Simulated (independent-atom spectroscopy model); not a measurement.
Simulated microprobe data: single-scattering Monte Carlo (8000 tracks, Dirac elastic cross sections, Joy-Luo stopping), k-ratios against notional pure-element standards, absorption on the way out, no fluorescence or Coster-Kronig feeding. H to Be give no line.

Task: At 10 keV and take-off angle 52.5° a compound of density 6.542 g/cm³ gives the k-ratios La Lα 0.603, Se Lα 0.283. It holds only these elements. What is its simplest formula?

Result: The composition follows by iterating the matrix correction: LaSe, with mass fractions La 63.8 %, Se 36.2 %. The matrix corrections, mass fraction over k-ratio, are La 1.06, Se 1.28; the escaping fractions of the generated X-rays are La 0.97, Se 0.65.

Run: 0.49 s of CPU time on 1 thread of Intel(R) Xeon(R) Processor @ 2.60GHz (shared host), peak memory 0.87 GiB. The time includes the standards where they had not yet been cached.
